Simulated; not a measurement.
# Convergence of Ga₂Cu with the plane-wave cutoff

Theory: DFT PBE, scalar-relativistic, plane waves, PAW.

```
Ga Cu
1.0
     2.83000    0.00000    0.00000
     0.00000    2.83000    0.00000
     0.00000    0.00000    5.83900
Ga Cu
2 1
Direct
  0.50000 0.50000 0.29500
  0.50000 0.50000 0.70500
  0.00000 0.00000 0.00000
```

- Γ-centred k-mesh: 14×14×8
- occupation rule: Gaussian smearing, 0.1 eV
- spin treatment: unpolarised
- valence charge of the PAW sets: Ga 13, Cu 19

The atoms are held and the plane-wave cutoff is swept. Energies are extrapolated to zero smearing and count from the reference run, 600 eV. The cell isn't necessarily relaxed at this level. Pressure is positive in compression and holds a correction for the finite cutoff (Pulay stress).

(1) Tried: 200, 250, 300, 350, 420, 500, 600 eV. From which plane-wave cutoff on does the energy per atom stay within 100, 10 and 1 meV of the reference?

Answers

(1) 350 for 100 meV, 350 for 10 meV, 500 for 1 meV. The reference itself isn't shown to be converged. At 350 eV, where the energy is within 10 meV, force components already agree to within 0.001 eV/Å, where the largest force is 0.983 eV/Å.

```tsv
cutoff (eV)	ΔE (meV/atom)	P (GPa)	largest change of a force component (eV/Å)	plane waves at Γ
200	10603	-0.66	0.117	305
250	1709	4.85	0.061	419
300	169	2.16	0.088	533
350	9.98	1.42	0.001	693
420	2.07	1.34	0.001	927
500	0.32	1.34	0.000	1189
600	0.00	1.34	0.000	1551
```

Time and hardware: 7 timed runs behind this (PBE single point; inputs of 3 atoms) took 2.1 to 5.7 s of wall time each (median 2.8 s), on 2 threads (processor not recorded). The program was a development build.
